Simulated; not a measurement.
# HfTe2 (P-3m1): reference runs

Reference runs on HfTe2: the cell as given and a disturbed copy.

Program: an electronic-structure code. These are calculated values, not measurements. Logs are shortened: lines on timing, memory, paths and dates and some standing lists are left out, and cuts for length are marked.

### 1 The structure

The structure is trigonal, space group P-3m1 (No. 164). The conventional cell has a = 3.992 Å, b = 3.992 Å, c = 7.032 Å, α = 90.00°, β = 90.00°, γ = 120.00°. Hf (site symmetry -3m) is surrounded by 6 Te at 2.89 Å. Around Te (site symmetry 3m) lie 3 Hf at 2.89 Å.

The cell is a database's computed one.

### 2 Single point, PBE

Input file input.yaml:

```yaml
crystal:
  lattice:
    - [3.9924001523, 0.0, 0.0]
    - [-1.9962000762, 3.457519954, 0.0]
    - [0.0, 0.0, 7.03236271]
  atoms:
    - { symbol: Hf, position: [0.0, 0.0, 0.0] }
    - { symbol: Te, position: [0.6666666667, 0.3333333333, 0.75269935] }
    - { symbol: Te, position: [0.3333333333, 0.6666666667, 0.24730065] }
kpoints:
  mp_grid: { grid: [8, 8, 4] }
scf:
  occupations: { method: fermi_dirac, width: 0.05 }
hamiltonian:
  xc: pbe
  pseudopotentials: { kind: all_electron, lapw: { basis_error: 0.001 } }
output:
  forces: true
  stress: true
  eigenvalues: true
  populations: true
```

Potentials or basis: all-electron LAPW, scalar-relativistic.

Command:

```
> dft run input.yaml --threads 2 --pin off --max-ram 5120MiB --backend cpu --events-out ev --progress --plain --runs-dir out
```

Log:

```text
Warning: RAYON_NUM_THREADS=2 ignored (pool sized by the plan → 2); use --threads N
Hf: projections on atomic orbitals take those of the free atom 1s2 2s2 2p6 3s2 3p6 3d10 4s2 4p6 4d10 4f14 5s2 5p6 5d2 6s2, of charge +0.00 (hamiltonian.pseudopotentials.projection_atoms)
Te: projections on atomic orbitals take those of the free atom 1s2 2s2 2p6 3s2 3p6 3d10 4s2 4p6 4d10 5s2 5p4, of charge +0.00 (hamiltonian.pseudopotentials.projection_atoms)
LAPW: plane waves up to 8.029 Å⁻¹, error target 1.0e-3 eV per atom; small_component_spin mean_spin; Te in spheres of 1.407 Å, 24 of its electrons in bands, Dirac shells []; Hf in spheres of 1.480 Å, 36 of its electrons in bands, Dirac shells [] (how accurate: hamiltonian.pseudopotentials.lapw.basis_error, Limitations)
Engine: dft, x86_64-unknown-linux-gnu
Pseudopotentials: kind: all_electron
Pseudopotential: Hf, LAPW, valence charge 36, lapw/all_electron/scalar/gaussian/Hf, Koelling and Harmon's equation, gaussian nucleus
Pseudopotential: Te, LAPW, valence charge 24, lapw/all_electron/scalar/gaussian/Te, Koelling and Harmon's equation, gaussian nucleus
Functional definition: PBE
  parameter kappa = 0.804
  parameter beta = 0.06672455060314922
  exchange = pbe_x(kappa = kappa, mu = beta*pi^2/3)
  correlation = pbe_c(beta = beta)
Crystal: 3 atoms, lattice volume = 97.073 Å³
Basis set: ecut = 245.60903667363303 eV, 857 PW (Γ), exchange–correlation at level 2
Bands: 51, of which v1, the nominal top of the filled ones, is band 42 counted from 1 (41 counted from 0)
Symmetry: 12 space group operations
Space group: P-3m1 (ITA 164), of the structure as read, at distance tolerance 4.6e-5 Å
k-points: 35 of 256
Non-local potential: Hf, projectors of the file, none
Non-local potential: Te, projectors of the file, none
Initial density: superposition of atomic densities (chi_scale 0.1, normalization cell, long waves kept (reshape's long-wave potential 0.21 eV rms))
Initial wavefunctions: plane waves of lowest kinetic energy (no species holds an atomic orbital)
Functional: x = pbe(κ = 0.804, μ = 0.2195149727645171), c = pbe(β = 0.06672455060314922)
iter 1 solved again at ethr=1.02e-3 eV; its pass at ethr=1.00e-1 eV (dr2=8.57e-1 eV) is discarded
SCF iter   1: F=—  HF=-780021.717767 eV  |F-HF|=—  |Δ(HF+E_count)|=         —  Δρ=2.40e-2  dr2=8.58e-1  ethr=1.02e-3  ⟨swp⟩=2.1  Hψ=11224  notcnv=0
preconditioner: auto → LDOS  [metal: Δε(μ)=0.060 eV  Ē_g=12.383 eV  σ=0.050 eV  W_gap=0.28  n_scr=34 (ndim 8)  ℏωp=20.6 eV  f_vac=0.159  D(μ)=0.50/eV (n_scr^D=2)  β→1.0]
SCF iter   2: F=—  HF=-780021.781779 eV  |F-HF|=—  |Δ(HF+E_count)|=   6.40e-2  Δρ=1.53e-2  dr2=4.49e-1  ethr=1.02e-3  ⟨swp⟩=3.0  Hψ=5748  notcnv=0
iter 3 solved again at ethr=3.94e-5 eV; its pass at ethr=5.34e-4 eV (dr2=3.31e-2 eV) is discarded
SCF iter   3: F=—  HF=-780021.496069 eV  |F-HF|=—  |Δ(HF+E_count)|=   2.86e-1  Δρ=3.81e-3  dr2=3.32e-2  ethr=3.94e-5  ⟨swp⟩=2.0  Hψ=9261  notcnv=0
SCF iter   4: F=—  HF=-780021.452187 eV  |F-HF|=—  |Δ(HF+E_count)|=   4.39e-2  Δρ=1.71e-3  dr2=4.47e-3  ethr=3.94e-5  ⟨swp⟩=2.0  Hψ=5305  notcnv=0
SCF iter   5: F=—  HF=-780021.450461 eV  |F-HF|=—  |Δ(HF+E_count)|=         —  Δρ=3.71e-4  dr2=1.17e-4  ethr=5.32e-6  ⟨swp⟩=2.0  Hψ=5296  notcnv=0
the basis was enlarged: its passes take 344.2 KiB over the memory plan, 2 of 2 planned eigensolver slots
SCF iter   6: F=—  HF=-780021.450514 eV  |F-HF|=—  |Δ(HF+E_count)|=   5.34e-5  Δρ=9.87e-5  dr2=1.35e-5  ethr=1.39e-7  ⟨swp⟩=2.5  Hψ=5314  notcnv=0
SCF iter   7: F=—  HF=-780021.450522 eV  |F-HF|=—  |Δ(HF+E_count)|=   7.42e-6  Δρ=3.10e-5  dr2=3.43e-6  ethr=1.61e-8  ⟨swp⟩=3.0  Hψ=5491  notcnv=0
SCF iter   8: F=—  HF=-780021.450522 eV  |F-HF|=—  |Δ(HF+E_count)|=   2.00e-7  Δρ=1.13e-5  dr2=1.10e-7  ethr=4.09e-9  ⟨swp⟩=2.0  Hψ=5296  notcnv=0
SCF iter   9: F=-780021.450522 eV  HF=-780021.450522 eV  |F-HF|=1.06e-8  |Δ(HF+E_count)|=   1.05e-7  Δρ=3.29e-6  dr2=9.02e-9  ethr=1.31e-10  ⟨swp⟩=3.0  Hψ=5525  notcnv=0
SCF 1 converged in 9 iterations: F = -780021.450522 eV  dr2 = 9.02e-9
SCF converged after 9 iterations
Free energy (F): -780021.450522 eV
Harris-Foulkes:  -780021.450522 eV  (|F-HF|=1.06e-8)
Internal energy: -780021.444538 eV  (E = F + TS)
E sigma→0 (E₀):  -780021.447530 eV
Entropy (-TS):   -0.005984 eV (-1.995 meV/atom)
Fermi energy:    11.669620 eV
--- Per-component energies (eV) ---
  E_band       = -4287.214515
  E_kinetic    = 846991.799437
  E_xc         = -17997.983122
  E_electrostatic = -1609015.260853  (all electrons and nuclei)
  E_smearing   = -0.005984  (= −TS)
  E_closure    = 0.000000  (closes the sum)
  E_atoms      = -780005.392605  (free atoms, spherical and without spin; not in F)
  Σ components = -780021.450522   (vs F -780021.450522, Δ=0.00e0)
  Basis errors (estimates in eV, not in F): energy 4.4e-4 per atom: plane waves 4.0e-4 (2.2e-4 summed), levels above the bands 3.9e-67, relativity 9.6e-8, radial functions 3.8e-5, core shells 9.3e-7; eigenvalues (radial functions only) 1.7e-6; not estimated: angular momenta, meshes, grids; target (lapw.basis_error) 1.0e-3; muffin-tin radii Te 1.407 Å, Hf 1.480 Å
--- Forces (eV/Å), atoms counted from 1 ---
  atom   1  Hf     0.00000000    -0.00000000     0.00000000
  atom   2  Te     0.00000000    -0.00000000    -0.22344045
  atom   3  Te    -0.00000000     0.00000000     0.22344045
  max |Σ_I F_I| component: 1.16e-18 eV/Å
--- Stress (GPa, compression-positive) ---
        0.302979      -0.000000      -0.000000
       -0.000000       0.302979       0.000000
       -0.000000       0.000000       1.491899
  P = ⅓ Tr σ = 0.6993 GPa (6.993 kbar)
--- Band table (eV; the first three rows and the last of 35) ---
  k-point 0: bands = ["-190.7730", "-190.7730", "-190.7661", "-190.7418", "-190.7418", "-147.3218", "-147.3218", "-97.3675", "-97.3675", "-97.3675", "-97.3675", "-97.3506", "-97.3506", "-51.2929", "-24.7200", "-24.7200", "-24.7165", "-24.7165", "-24.6995", "-24.6995", "-24.6985", "-24.6985", "-24.6899", "-24.6890", "-19.9035", "-19.8950", "-19.8950", "-1.2918", "-1.2722", "-1.2693", "-1.2581", "-1.2581", "-1.2527", "-1.2527", "-0.4065", "0.8876", "6.7198", "9.4632", "9.4632", "11.4330", "11.9630", "11.9630", "12.5240", "12.5442", "12.5442", "15.6502", "15.6502", "15.8078", "16.0436", "18.9516", "18.9516"]
  k-point 1: bands = ["-190.7730", "-190.7730", "-190.7661", "-190.7418", "-190.7418", "-147.3218", "-147.3218", "-97.3675", "-97.3675", "-97.3675", "-97.3675", "-97.3506", "-97.3506", "-51.2929", "-24.7202", "-24.7202", "-24.7163", "-24.7163", "-24.6995", "-24.6995", "-24.6985", "-24.6985", "-24.6898", "-24.6891", "-19.9035", "-19.8950", "-19.8950", "-1.2920", "-1.2725", "-1.2693", "-1.2581", "-1.2581", "-1.2527", "-1.2527", "-0.3260", "0.7439", "7.1199", "9.4801", "9.4801", "10.4198", "11.8970", "11.8970", "12.5376", "12.5376", "12.8688", "15.8043", "15.8043", "16.1169", "16.6746", "18.9656", "18.9656"]
  k-point 2: bands = ["-190.7730", "-190.7730", "-190.7661", "-190.7418", "-190.7418", "-147.3218", "-147.3218", "-97.3675", "-97.3675", "-97.3675", "-97.3675", "-97.3506", "-97.3506", "-51.2929", "-24.7204", "-24.7204", "-24.7161", "-24.7161", "-24.6994", "-24.6994", "-24.6986", "-24.6986", "-24.6895", "-24.6894", "-19.9036", "-19.8950", "-19.8950", "-1.2922", "-1.2728", "-1.2693", "-1.2581", "-1.2581", "-1.2527", "-1.2527", "-0.2216", "0.5796", "7.7202", "9.4702", "9.4976", "9.4976", "11.8331", "11.8331", "12.5307", "12.5307", "12.9945", "15.9693", "15.9693", "16.2503", "17.7163", "18.9376", "18.9376"]
  k-point 34: bands = ["-190.7730", "-190.7730", "-190.7661", "-190.7418", "-190.7418", "-147.3218", "-147.3218", "-97.3676", "-97.3676", "-97.3676", "-97.3675", "-97.3506", "-97.3506", "-51.2914", "-24.7197", "-24.7163", "-24.7152", "-24.7143", "-24.7002", "-24.7001", "-24.6990", "-24.6985", "-24.6868", "-24.6867", "-19.9498", "-19.9309", "-19.8811", "-1.2824", "-1.2790", "-1.2628", "-1.2604", "-1.2592", "-1.2560", "-1.2524", "1.1039", "1.2081", "7.2108", "7.8712", "8.2995", "8.9892", "9.5615", "9.7974", "12.8446", "13.6066", "13.7288", "15.3851", "16.2842", "17.0974", "17.2314", "18.2387", "18.6593"]
--- Löwdin populations: 3 sites ---
  site symbol       q [e]
     0     Hf     71.5292
     1     Te     52.1579
     2     Te     52.1579
  spilling = 0.000881 (of n_electrons = 176.000000)
```

Wall time 8.2 s (2 threads of AMD EPYC 9R45 (Zen 5), shared host); peak memory 0.55 GiB.

What came out:

| Quantity | Value |
| --- | --- |
| Free energy | -780021.4505 eV |
| Pressure | 0.7 GPa |
| Largest force | 0.223 eV/Å |
| Band gap on the k mesh | none (metal or under the smearing width) |
| Loewdin charges | Hf +0.47; Te -0.16 e |

Forces on the atoms (eV/Å):
```
Hf   0.000  0.000  0.000
Te   0.000  0.000 -0.223
Te   0.000  0.000  0.223
```

Stress tensor (GPa, compression positive):
```
0.30 0.00 0.00
0.00 0.30 0.00
0.00 0.00 1.49
```

Caveat: the atomic charges don't sum to the cell's charge; this functional lacks dispersion, which binds the layers, so the pressure and a relaxed spacing across them are unreliable.

### 3 Single point, PBE (atoms moved at random, drawn with an rms of 0.05 Å)

input.yaml, as its differences from that of step 2:

```diff
@@ -6,5 +6,5 @@
   atoms:
-    - { symbol: Hf, position: [0.0, 0.0, 0.0] }
-    - { symbol: Te, position: [0.6666666667, 0.3333333333, 0.75269935] }
-    - { symbol: Te, position: [0.3333333333, 0.6666666667, 0.24730065] }
+    - { symbol: Hf, position: [0.000553, 0.005364, 0.002771] }
+    - { symbol: Te, position: [0.669771, 0.342228, 0.74545] }
+    - { symbol: Te, position: [0.323478, 0.671802, 0.248198] }
 kpoints:
```

Potentials or basis: all-electron LAPW, scalar-relativistic.

Command:

```
> dft run input.yaml --threads 2 --pin off --max-ram 5120MiB --backend cpu --events-out ev --progress --plain --runs-dir out
```

It took 52 s on 2 threads of AMD EPYC 9R45 (Zen 5), shared host; peak memory 1 GiB.

It converged, with:

- Free energy: -780021.4425 eV
- Pressure: -0.2 GPa
- Largest force: 0.486 eV/Å
- Band gap on the k mesh: none (metal or under the smearing width)
- Loewdin charges: Hf +0.48; Te -0.17, -0.15 e

Forces in eV/Å, atoms in the order of the input:
```
Hf  -0.085  0.020 -0.478
Te  -0.067 -0.034  0.268
Te   0.151  0.014  0.210
```

Stress tensor (GPa, compression positive):
```
-0.42 -0.24  0.61
-0.24 -0.32  0.13
 0.61  0.13  0.09
```

Levels at points of the mesh, in eV from the Fermi level:
| k point | band 38 | band 39 | band 40 | band 41 | band 42 | band 43 | band 44 | band 45 | band 46 | band 47 |
| --- | --- | --- | --- | --- | --- | --- | --- | --- | --- | --- |
| (0.00, 0.00, 0.00) | -2.12 | -2.10 | -0.23 | 0.32 | 0.35 | 0.84 | 0.90 | 0.94 | 3.81 | 3.92 |
| (0.00, 0.00, -0.50) | -2.27 | -2.08 | -2.05 | 0.19 | 0.19 | 0.88 | 0.92 | 1.31 | 4.17 | 4.25 |
| (0.00, -0.50, 0.00) | -3.41 | -2.60 | -2.37 | -2.15 | -1.23 | 0.11 | 2.35 | 2.39 | 3.32 | 4.48 |
| (0.00, -0.50, -0.50) | -3.90 | -2.58 | -2.28 | -1.34 | -0.98 | -0.09 | 2.35 | 2.40 | 3.68 | 3.86 |
| (-0.50, 0.00, 0.00) | -3.44 | -2.66 | -2.32 | -2.18 | -1.23 | 0.11 | 2.37 | 2.41 | 3.32 | 4.52 |
| (-0.50, 0.00, -0.50) | -3.92 | -2.57 | -2.32 | -1.31 | -0.98 | -0.06 | 2.36 | 2.41 | 3.66 | 3.82 |
| (-0.50, -0.50, 0.00) | -3.40 | -2.58 | -2.39 | -2.13 | -1.23 | 0.10 | 2.35 | 2.37 | 3.32 | 4.49 |
| (-0.50, -0.50, -0.50) | -3.89 | -2.59 | -2.27 | -1.35 | -0.98 | -0.10 | 2.35 | 2.39 | 3.70 | 3.90 |

Caveat: the atomic charges don't sum to the cell's charge.
